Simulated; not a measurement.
# NbP2: a faulty run and its cure

Someone meant to compute NbP2 with PBEsol, plane waves and PAW and wrote this input.

```yaml
crystal:
  lattice:
    - [4.4440017392, -1.6518649596, 0.0]
    - [4.4440017392, 1.6518649596, 0.0]
    - [-3.6822424675, 0.0, 6.6228937678]
  atoms:
    - { symbol: Nb, position: [0.8522709518, 0.802098193, 0.7952411805] }
    - { symbol: Nb, position: [0.1175853697, 0.2197153698, 0.2029472435] }
    - { symbol: P, position: [0.6473938308, 0.6140762785, 0.8923719871] }
    - { symbol: P, position: [0.369164547, 0.4156514408, 0.1049494636] }
    - { symbol: P, position: [0.1563493128, 0.0962365896, 0.4994781923] }
    - { symbol: P, position: [0.8823316386, 0.8613751509, 0.4529990427] }
basis:
  ecutwfc: 420
kpoints:
  mp_grid: { grid: [6, 6, 4] }
hamiltonian:
  xc: pbesol
scf:
  occupations: { method: gaussian, width: 0.1 }
output:
  forces: true
  stress: true
  eigenvalues: true
relax:
  adjacent_minimum: "off"
  f_tol: 0.005
  max_steps: 1
  cell: { stress_tol: 0.05 }
```

Command:

```bash
dft run input.yaml --threads 1 --pin off --max-ram 2560MiB --backend cpu --events-out ev --progress --plain --runs-dir out
```

From the log (HF is the Harris–Foulkes energy, dr2 the density residual in eV):

```text
Pseudopotential: Nb, paw, valence charge 13, recommended cutoff 420 eV (normal)
Pseudopotential: P, paw, valence charge 5, recommended cutoff 420 eV (normal)
Crystal: 6 atoms, lattice volume = 97.236 Å³
Basis set: ecut = 420 eV, 1899 PW (Γ), exchange–correlation on 64×64×108 points (8 copies of the dense FFT grid, shifted against one another)
Bands: 29, of which v1, the nominal top of the filled ones, is band 23 counted from 1 (22 counted from 0)
Symmetry: 1 space group operations
Space group: P1 (ITA 1), of the structure as read, at distance tolerance 4.6e-5 Å
k-points: 76 of 144 (time reversal used)
PAW frozen core: Nb, regenerated for the run's functional, and the local potential with it (the file was generated under x = pbe(κ = 0.804, μ = 0.2195), c = pbe(β = 0.0667))
PAW frozen core: P, regenerated for the run's functional, and the local potential with it (the file was generated under x = pbe(κ = 0.804, μ = 0.2195), c = pbe(β = 0.0667))
Initial density: superposition of atomic densities, corrected by the library's trained network
SCF iter   1: HF=-11953.713760 eV  Δρ=8.46e-3  dr2=1.01e-1
SCF iter   2: HF=-11953.700908 eV  Δρ=4.61e-3  dr2=3.03e-2
SCF iter   3: HF=-11953.695530 eV  Δρ=5.50e-4  dr2=5.09e-4
SCF iter   4: HF=-11953.695444 eV  Δρ=1.33e-4  dr2=1.72e-5
   ...
SCF iter   7: HF=-11953.695442 eV  Δρ=1.43e-6  dr2=4.53e-9
SCF iter   8: HF=-11953.695442 eV  Δρ=3.58e-7  dr2=2.66e-10
SCF iter   9: F=-11953.695442 eV  HF=-11953.695442 eV  Δρ=7.67e-8  dr2=9.45e-12
SCF 1 converged in 9 iterations: F = -11953.695442 eV  dr2 = 9.45e-12
relax step   1: F+E_penalty+E_count = -11953.69544176 eV  Δ(F+E_penalty+E_count) = +0.000e0 eV  max|allowed force component| = 6.059e0 eV/Å  Δτ_max = 0.0000 Å  P = +0.311 GPa  Ω = 97.236 Å³  (9 SCF iters, accepted)
Step failed. What follows is not a result of the run: it is the report of the last solve that finished, which converged after 9 SCF iterations.
Free energy (F): -11953.695442 eV
E sigma→0 (E₀):  -11953.691115 eV
Entropy (-TS):   -0.008654 eV (-1.442 meV/atom)
Fermi energy:    12.801544 eV
--- Forces (eV/Å), atoms counted from 1 ---
  atom   1  Nb     5.74812840     0.82634769    -1.59268157
  atom   2  Nb    -1.64153176    -2.29208085    -2.02952253
  atom   3  P     -6.05897812     0.45559845     1.47645598
  atom   4  P      2.35470152    -0.37096342    -0.92526162
  atom   5  P      0.81988833     0.23385159     2.02167481
  atom   6  P     -1.22220834     1.14724652     1.04933531
--- Stress (GPa, compression-positive) ---
       14.010456       1.798089      -3.195909
        1.798089      -7.323774       0.976336
       -3.195909       0.976336      -5.754845
  P = ⅓ Tr σ = 0.3106 GPa (3.106 kbar)
```

Problem. What is wrong, and how is it cured?

Solution. The fault is a relaxation cut at too few steps. Forces or stress still stood over their tolerances at the last step allowed. The cure is more steps.

Fix:

```diff
 relax:
-  max_steps: 1
+  max_steps: 100
```

With the mended input the run converges and gives no gap, a pressure of -0.01 GPa.

Time of the mended run: 2.4 min on 1 thread of Intel(R) Xeon(R) Processor @ 2.70GHz, on a shared host, peak memory 0.49 GiB.